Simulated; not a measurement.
Runs of the program on MgAl2C2. Symmetry: P-3m1, No. 164, trigonal system. Conventional cell: a = 3.377 Å, b = 3.377 Å, c = 5.817 Å, α = 90.00°, β = 90.00°, γ = 120.00°. Al (site symmetry 3m) is surrounded by 4 C at 2.06 to 2.08 Å. Mg (site symmetry -3m) is surrounded by 6 C at 2.49 Å. C (site symmetry 3m) is surrounded by 4 Al at 2.06 to 2.08 Å.

```tsv
cell	target pressure (GPa)	gap on the mesh (eV)	pressure (GPa)
relaxed to 5 GPa	5	2.24	5.0
relaxed to 2 GPa	2	2.23	2.0
relaxed to 30 GPa	30	2.26	30.0
relaxed to 10 GPa	10	(a)	10.0
relaxed	0	2.23	0.0
```

Alike in all rows: task relaxation of cell and atoms; level r2SCAN; potentials or basis built-in PAW; no spin polarisation; k mesh 9 × 9 × 5; cutoff (eV) 500; smearing fermi-dirac 0.05 eV.

Task: Fill in the values left out.

Result: (a) 2.25.

Caveats: odd divisions of the mesh miss points on the zone boundary, where band edges often lie, so the gap on the mesh can be too wide; the plane-wave basis is chosen anew once the cell has moved, so the energies of steps on either side of that aren't comparable; the PAW data sets come from PBE, with cores solved anew for the run's functional, which leaves a small shift of forces and pressure.

A k mesh can miss the band edges.

Timing: 5 timed runs behind this (r2SCAN cell relaxation; inputs of 5 atoms) needed 28 to 34 s of wall time each (median 30 s), on 2 threads of Arm Neoverse V1. Launch command: `dft run input.yaml --threads 2 --pin off --max-ram 5632MiB --backend cpu --events-out ev --progress --plain --runs-dir out`. The hosts were shared with other jobs. The program was a development build.
